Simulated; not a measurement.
Symmetry broken, then relaxed in SnS

These are results of DFT LDA, scalar-relativistic, plane waves, PAW, not measurements. The runs took a 420 eV cutoff, a Γ-centred 10×10×8 mesh and Gaussian smearing (0.15 eV). No spin polarisation. Energies are free energies at this smearing, counted from the undisturbed cell; pressure is positive in compression.

The undisturbed cell (relaxed at this level; this form isn't the usual structure):

```
Sn S
1.0
     2.00188   -5.58518    0.00000
     2.00188    5.58518    0.00000
     0.00000    0.00000    4.00248
Sn S
2 2
Direct
  0.87760 0.12240 0.25000
  0.12240 0.87760 0.75000
  0.64714 0.35286 0.25000
  0.35286 0.64714 0.75000
```

The atoms are displaced (Å, in the unstrained cell):

```tsv
atom	ux	uy	uz
Sn1	-0.011	0.060	-0.017
Sn2	-0.025	-0.065	-0.056
S3	0.051	0.003	0.068
S4	-0.016	0.001	0.005
```

Cell and atoms are then relaxed.

Task: Does the relaxation return to the undisturbed structure?

Result: No. It ends 2.4 meV/atom below it, nearly level but in another symmetry or volume. The disturbance itself cost 10.5 meV/atom. The final space group reads Cmc2_1 (tolerance 0.05 Å) and the volume changes by 1.01 %.

Final structure:

```
CELL_PARAMETERS angstrom
1.99008 -5.56592 0.00022
1.99700 5.56840 -0.00023
0.00000 -0.00016 4.07313
ATOMIC_POSITIONS crystal
Sn 0.88042 0.12243 0.22096
Sn 0.11956 0.87755 0.72111
S 0.64733 0.35172 0.27900
S 0.35270 0.64829 0.77894
```

The relaxation, step by step (energy from the first step; small jumps at an unchanged geometry come where the plane waves are selected anew for the new cell):

```csv
step,ΔE (meV/atom),largest force component (eV/Å),pressure (GPa)
1,0.0,0.548,1.67
2,10.7,0.607,-0.44
3,-9.7,0.057,0.00
4,-12.4,0.043,0.30
5,-12.8,0.002,-0.01
6,-12.8,0.003,-0.02
```

Frames along the relaxation (Å, eV/Å):

```xyz
4
Lattice="2.002 -5.585 0.000 2.002 5.585 0.000 0.000 0.000 4.002" Properties=species:S:1:pos:R:3:forces:R:3 pbc="T T T" step=1
Sn    1.991   -4.158    0.983   -0.019   -0.495   -0.063
Sn    1.977    4.153    2.946    0.061    0.548    0.072
S     2.053   -1.640    1.069   -0.164    0.267   -0.157
S     1.986    1.645    3.007    0.122   -0.321    0.148
4
Lattice="2.030 -5.456 0.028 2.003 5.447 -0.027 0.001 -0.020 4.025" Properties=species:S:1:pos:R:3:forces:R:3 pbc="T T T" step=2
Sn    2.047   -4.239    1.021    0.020    0.607   -0.102
Sn    1.952    4.204    2.925   -0.023   -0.567   -0.021
S     2.011   -1.650    1.036    0.106    0.104    0.145
S     2.057    1.626    3.071   -0.104   -0.144   -0.023
4
Lattice="1.926 -5.606 -0.012 2.066 5.656 0.015 0.004 0.010 3.991" Properties=species:S:1:pos:R:3:forces:R:3 pbc="T T T" step=3
Sn    1.984   -4.237    0.967    0.028    0.057   -0.039
Sn    1.984    4.296    2.947   -0.013   -0.051    0.001
S     1.965   -1.651    1.025    0.015   -0.008    0.038
S     2.057    1.712    3.051   -0.030    0.001   -0.001
4
Lattice="1.983 -5.554 -0.005 1.998 5.560 0.003 -0.002 0.003 4.065" Properties=species:S:1:pos:R:3:forces:R:3 pbc="T T T" step=4
Sn    2.019   -4.206    0.888   -0.034   -0.030    0.043
Sn    1.971    4.214    2.948    0.012    0.027   -0.030
S     1.977   -1.634    1.128    0.000    0.004    0.011
S     1.993    1.643    3.162    0.023   -0.001   -0.024
4
Lattice="1.990 -5.566 0.000 1.997 5.568 0.000 0.000 0.000 4.073" Properties=species:S:1:pos:R:3:forces:R:3 pbc="T T T" step=5
Sn    1.997   -4.219    0.900   -0.002    0.001   -0.001
Sn    1.990    4.221    2.937    0.002   -0.001   -0.002
S     1.991   -1.644    1.136    0.000   -0.001    0.002
S     1.997    1.647    3.173   -0.001    0.002    0.001
4
Lattice="1.990 -5.566 0.000 1.997 5.568 0.000 0.000 0.000 4.073" Properties=species:S:1:pos:R:3:forces:R:3 pbc="T T T" step=6
Sn    1.997   -4.219    0.900   -0.002    0.001   -0.001
Sn    1.990    4.221    2.937    0.002   -0.001   -0.002
S     1.991   -1.644    1.136    0.000   -0.001    0.002
S     1.997    1.647    3.173   -0.001    0.002    0.001
```

Cost: 3 runs of about 5.1 core-minutes in all, on Intel Xeon 6975P-C (Granite Rapids) (shared hosts).